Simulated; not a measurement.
A crystal relaxed with r2SCAN in a PAW code has space group Pnma (No. 62) and a = 7.909 Å, b = 5.080 Å, c = 9.520 Å.

```tsv
atom	site	x	y	z
Xx	4c	0.8419	0.7500	0.4283
Xx	4c	0.9790	0.7500	0.8155
Sn	4c	0.2494	0.7500	0.3930
```

The r2SCAN gap is direct at Γ: 0.28 eV. With HSE06 the gap is 0.37 eV and direct, at Γ. With PBE the gap is 0.05 eV and direct, at Γ. (With 0.02 eV of smearing so small a gap leaves both edges partly filled, and it could close between the points sampled.) Meshes: r2SCAN 4×6×4, HSE06 2×4×2, PBE 4×6×4.

Q: Which element is Xx?
A. Ca
B. Mg
C. Ba
D. Sr

A: A. Xx is Ca: Ca2Sn (Pnma) from a database of computed structures. Ca is surrounded by 4 Sn at 3.14–3.24 Å and 8 Ca at 3.72–3.84 Å; Ca is surrounded by 5 Sn at 3.32–3.70 Å and 6 Ca at 3.72–3.84 Å; Sn is surrounded by 9 Ca at 3.14–3.70 Å.

The values are computed, spin-unpolarised, and not measurements.

No spin-orbit coupling is included; it can move band edges with weight on the heavy atoms by tenths of an eV.

The meshes of the hybrids are coarse, so their gaps aren't converged to the digits shown.

Wall times with 12 atoms in the input: r2SCAN single point, 8.2 s; PBE band structure, 8.6 s; PBE relaxation, 52 s; r2SCAN relaxation, 58 s; HSE06 single point, 82 s. They ran on one NVIDIA H100 GPU, with 2 threads of AMD EPYC 7R13 (Zen 3). This isn't a like-for-like benchmark. The hosts were shared, so the times are rough. The program was a development build.
